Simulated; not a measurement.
BPd2: hydrostatic pressure series

Method: DFT PBEsol, scalar-relativistic, plane waves, PAW. Settings: 420 eV cutoff, 8×8×12 k-mesh, Gaussian smearing of 0.10 eV, no spin polarisation.

Reference structure (relaxed):

```yaml
crystal:
  lattice:
    - [4.70097, 0.00000, 0.00000]
    - [0.00000, 5.08149, 0.00000]
    - [0.00000, 0.00000, 3.11680]
  atoms:
    - { symbol: B, position: [0.00000, 0.00000, 0.00000] }
    - { symbol: B, position: [0.50000, 0.50000, 0.50000] }
    - { symbol: Pd, position: [0.25272, 0.34459, 0.00000] }
    - { symbol: Pd, position: [0.74728, 0.65541, 0.00000] }
    - { symbol: Pd, position: [0.75272, 0.15541, 0.50000] }
    - { symbol: Pd, position: [0.24728, 0.84459, 0.50000] }
```

Cell and atoms are relaxed at each pressure within the symmetry of the start, at zero temperature, so transitions that lower the symmetry aren't seen. The k-mesh given is that at zero pressure and may differ at others. a, b and c are the lengths of the cell vectors above.

```tsv
P (GPa)	V (Å³/atom)	V/V0	a (Å)	b (Å)	c (Å)
-3	12.61	1.016	4.730	5.100	3.136
0	12.41	1.000	4.701	5.081	3.117
3	12.23	0.986	4.677	5.064	3.098
8	11.97	0.964	4.643	5.037	3.070
15	11.64	0.938	4.604	5.002	3.033
30	11.08	0.893	4.546	4.934	2.964
60	10.27	0.827	4.479	4.845	2.839
```

Q: What bulk modulus and pressure derivative fit these points?

A: A third-order Birch–Murnaghan fit gives B0 = 202 GPa and B0' = 4.7.

Q: Which cell vector or vectors give way most up to 60 GPa?

A: c: the changes are a -4.7 %, b -4.7 %, c -8.9 %.

Run times: 7 of the runs behind this (inputs of 6 atoms) took 2 to 2.8 min of wall time each (median 2.1 min), on one thread of Arm Neoverse V2. Among them: PBEsol cell relaxation, 2.8 min. Launch command: `dft run input.yaml --threads 1 --pin off --max-ram 2560MiB --backend cpu --events-out ev --progress --plain --runs-dir out`. The hosts were shared, so the times are rough. The program was a development build.
